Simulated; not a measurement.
## Point defect: Cu on a Ga site in InGaP₂

Method: DFT PBE, scalar-relativistic, plane waves, PAW. Settings: 420 eV cutoff, 2×2×2 k-mesh, shifted by half a step, Gaussian smearing of 0.01 eV, collinear spin.

Host crystal, relaxed:

```
CELL_PARAMETERS angstrom
2.02667 1.17010 6.64533
-2.02667 1.17010 6.64533
0.00000 -2.34019 6.64533
ATOMIC_POSITIONS crystal
In 0.50053 0.50053 0.50053
Ga 0.00022 0.00022 0.00022
P 0.11949 0.11949 0.11949
P 0.62976 0.62976 0.62976
```

Supercell of 28 atoms, rows in host cell vectors: 0 2 -1; -1 0 2; 2 -1 0. Atoms relax at the host's cell from a start displaced at random by 0.05 Å near the defect, so other minima may exist. The cell is small, so energies carry finite-size errors of tenths of an eV. The host's Kohn–Sham gap is 0.53 eV. Atoms are taken from and returned to the elements' standard states. Charged cells are corrected for image charges with the computed static dielectric tensor (mean 14.4) and aligned with the host's potential at far atoms (alignment terms reach 0.25 eV; the program doubts the alignment in some charges, where it is up to 0.25 eV). No band-filling term is added, and the Fermi level counts from the host's valence band top.

Defect: Cu on a Ga site set at (0.000, 0.000, 0.000) of the host cell. Before relaxation its nearest neighbours are 1 P at 2.38 Å, 3 P at 2.45 Å.

```json
{"charge": "+1", "E_f at the valence band top (eV)": "1.95", "over the neutral state (eV)": "0.14", "moment (μB)": "0.50", "largest move (Å)": "0.16", "atoms near the site": "1 P at 2.29 Å, 3 P at 2.35 Å"}
{"charge": "0", "E_f at the valence band top (eV)": "1.80", "over the neutral state (eV)": "0.00", "moment (μB)": "0.50", "largest move (Å)": "0.14", "atoms near the site": "1 P at 2.30 Å, 3 P at 2.35 Å"}
{"charge": "-1", "E_f at the valence band top (eV)": "1.97", "over the neutral state (eV)": "0.17", "moment (μB)": "1.00", "largest move (Å)": "0.12", "atoms near the site": "1 P at 2.31 Å, 1 P at 2.35 Å, 1 P at 2.36 Å, 1 P at 2.37 Å"}
```

Among the charges computed the stable one is 0 at the valence band top, changing to -1 at 0.17 eV. In charge +1 the extra carrier would gain by moving to a band edge of the host, so it isn't bound in the gap. In charge +1, 0 the cell has partly filled bands: a level of the defect may be part filled, the carrier may sit in the host's bands, or levels may cross between the k points, so transitions that involve it are doubtful. Fractional moments come from partly filled bands of the small cell.

Time and hardware: 8 of the runs behind this needed 4.3 to 85 s of wall time each (median 29 s), on 1 to 4 threads of AMD EPYC 9R45 (Zen 5), where recorded. For example: PBE single point, 4.3 s on 4 threads; PBE relaxation (3 runs), 75 to 85 s each on 4 threads. Launch command of the longest: `dft run input.yaml --threads 4 --pin off --max-ram 10240MiB --backend cpu --events-out ev --progress --plain --runs-dir out`. This isn't a like-for-like benchmark. Some machines were shared with other jobs. The program was a development build.
